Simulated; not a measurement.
## O-17 nuclear quadrupole resonance in TeO2

Cell: a COD entry whose atoms were relaxed with PBE, the cell held.

Space group P4_12_12 (No. 92); a = 4.8082, c = 7.6120 Å.

```
site  Wyckoff  site symmetry       x       y       z
  Te       4a            ..2  0.0201  0.0201  0.0000
   O       8b              1  0.1375  0.2531  0.1908
```

One atom of each set is listed.

The numbers come from a DFT calculation (PBE, plane waves and PAW, scalar-relativistic, 420 eV cutoff, Γ-centred 4×4×3 k-points, Fermi–Dirac smearing 0.02 eV).

O-17: I = 5/2, Q = -25.58 mb (year-2017 value). Static lattice, zero field.

(1) The simulated lines lie at 1.41, 2.18 MHz. What are |C_Q|, η and |V_zz| at O?

Answers

(1) For I = 5/2 and η = 0 the lines are 3|C_Q|/20 and twice that; η pulls their ratio below 2. Here |C_Q| = 7.58 MHz, η = 0.49 and |V_zz| = 12.25 × 10²¹ V/m². The calculation gives V_zz positive; the lines don't show the sign. The site has 2 Te at 1.92–2.14 Å, angle 138°.

At O V_zz points along the shorter of its two bonds, to Te (within 11°).

Without spin–orbit coupling the gradients at and beside Te can be off by some per cent, at some sites by more.

The relaxation (4 steps) took 33 s of wall time (33 s of CPU time) and 0.54 GiB at its peak, on 1 thread of Intel Xeon Platinum 8375C CPU @ 2.90GHz (Ice Lake) (x86_64; 44 cores open to the job, memory cap 2.5 GiB, no GPU), a shared host with a load of 0.4 a core.
